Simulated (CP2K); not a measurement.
Runs of CP2K 2026.2 on MgO2. The structure is cubic, space group Pa-3 (No. 205). Conventional cell: a = 4.829 Å, b = 4.829 Å, c = 4.829 Å, α = 90.00°, β = 90.00°, γ = 90.00°. Mg (site symmetry -3) has 6 O at 2.07 Å as nearest neighbours. Around O (site symmetry 3) lie 1 O at 1.50 Å. The cell is a database's computed one.

```tsv
level	cutoff of the non-local correlation (Ry)	gap on the mesh (eV)	pressure (GPa)	largest force (eV/Å)
vdW-DF2	300	4.17	13.8	(b)
revPBE	-	3.97	12.7	0.21
r2SCAN	-	4.48	3.9	0.25
PBEsol	-	3.76	5.1	0.01
PW91	-	3.94	(c)	0.26
LDA	-	3.66	(a)	-
```

Alike in all rows: task single point; potentials or basis POTENTIAL_UZH Mg GTH-PBE-q10, O GTH-PBE-q6; DZVP-MOLOPT-PBE-GTH basis; no spin polarisation; cell as given; k mesh 4 × 4 × 4; smearing fermi-dirac 0.05 eV.

Task: Estimate the missing entries.

Result: (a) 0.6; (b) 1.25; (c) 9.1.

Caveats: the potentials were made for another functional, which shifts forces and pressure; the basis of atomic orbitals isn't converged, which shifts pressures, moduli and gaps.

A k mesh can miss the band edges.

Runs at the PBE level aren't shown here.

Wall times with 12 atoms in the input: LDA single point, 41 s; PBEsol single point, 46 s; revPBE single point, 53 s; PW91 single point, 70 s; vdW-DF2 single point, 77 s; r2SCAN single point, 8.6 min. They ran on one thread of Arm Neoverse V2. The times give a sense of scale, and aren't a controlled comparison. The hosts were shared, so the times are rough.
